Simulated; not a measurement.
## Li2S with Te replacing S: a ladder of calculations

Cell of run 1: a supercell of Li2S (antifluorite type, Fm-3m) built from a computed structure from the Materials Project (it need not be an observed phase), with all atoms left at the host's positions.

```
CELL_PARAMETERS angstrom
0.00000 5.67034 5.67034
5.67034 0.00000 5.67034
5.67034 5.67034 0.00000
ATOMIC_POSITIONS crystal
Li 0.37500 0.37500 0.37500
Li 0.37500 0.37500 0.87500
Li 0.37500 0.87500 0.37500
Li 0.37500 0.87500 0.87500
Li 0.87500 0.37500 0.37500
Li 0.87500 0.37500 0.87500
Li 0.87500 0.87500 0.37500
Li 0.87500 0.87500 0.87500
Li 0.12500 0.12500 0.12500
Li 0.12500 0.12500 0.62500
Li 0.12500 0.62500 0.12500
Li 0.12500 0.62500 0.62500
Li 0.62500 0.12500 0.12500
Li 0.62500 0.12500 0.62500
Li 0.62500 0.62500 0.12500
Li 0.62500 0.62500 0.62500
Te 0.00000 0.00000 0.00000
S 0.00000 0.00000 0.50000
S 0.00000 0.50000 0.00000
S 0.00000 0.50000 0.50000
S 0.50000 0.00000 0.00000
S 0.50000 0.00000 0.50000
S 0.50000 0.50000 0.00000
S 0.50000 0.50000 0.50000
```

Sites (sets of like atoms) are named by element and the number of their first atom in this list.

Relaxed positions (PBE, cell held):

```
CELL_PARAMETERS angstrom
0.00000 5.67034 5.67034
5.67034 0.00000 5.67034
5.67034 5.67034 0.00000
ATOMIC_POSITIONS crystal
Li 0.37599 0.37599 0.37599
Li 0.37599 0.37599 0.87202
Li 0.37599 0.87202 0.37599
Li 0.39606 0.86798 0.86798
Li 0.87202 0.37599 0.37599
Li 0.86798 0.39606 0.86798
Li 0.86798 0.86798 0.39606
Li 0.86798 0.86798 0.86798
Li 0.13202 0.13202 0.13202
Li 0.13202 0.13202 0.60394
Li 0.13202 0.60394 0.13202
Li 0.12798 0.62401 0.62401
Li 0.60394 0.13202 0.13202
Li 0.62401 0.12798 0.62401
Li 0.62401 0.62401 0.12798
Li 0.62401 0.62401 0.62401
Te 0.00000 0.00000 0.00000
S 0.00000 0.00000 0.50000
S 0.00000 0.50000 0.00000
S 0.00000 0.50000 0.50000
S 0.50000 0.00000 0.00000
S 0.50000 0.00000 0.50000
S 0.50000 0.50000 0.00000
S 0.50000 0.50000 0.50000
```

All runs are DFT with the program (plane waves and PAW, scalar-relativistic unless spin–orbit coupling is named, Γ-centred meshes, Fermi–Dirac smearing where given) in this cell.

Run 1: PBE, atoms at the host's positions; 420 eV, 3×3×3 k-points, smearing 0.01 eV.
Run 2: PBE, atoms relaxed; 420 eV, 3×3×3 k-points, smearing 0.01 eV.
Run 3: r2SCAN, at the relaxed atoms; 500 eV, 3×3×3 k-points, smearing 0.01 eV.

```tsv
run	S18 V_zz (η)
1	0.11 (0.91)
2	?
3	-1.85 (0.37)
```

V_zz in 10²¹ V/m²; 1 of the 5 sets of like atoms are followed.

Problem. Estimate the row of run 2.

Solution. S18: -1.82 (0.39). It lies nearest to run 3, from whose tensors on these sites it differs by 0.03 at most (largest principal value of the difference, on S18). Taken one at a time, the positions of the atoms (as given or relaxed) move the tensors on these sites by up to 1.94 (largest principal value of the change, on S18), the functional (r2SCAN with its higher cutoff) by 0.03 (S18). The defect's own atom has next to no gradient in any run.

The defect repeats with the cell of 24 atoms, so it feels its images: sites between two images don't show the values beside a lone defect, and zeros or small values of η there can come from the images' arrangement. The relaxation keeps the site symmetry m-3m of the start, so the impurity can't leave its site; a start off the site could end lower. In run 1 the atoms aren't at the calculated equilibrium (largest force 0.99 eV/Å).

Time and hardware: 3 timed runs behind this (inputs of 24 atoms) took 18 to 41 s of wall time each, on one thread of Arm Neoverse V1. Launch command: `dft run input.yaml --threads 1 --pin off --max-ram 2560MiB --backend cpu --events-out ev --progress --plain --runs-dir out`. The machines were shared, so the times are rough. The program was a development build.
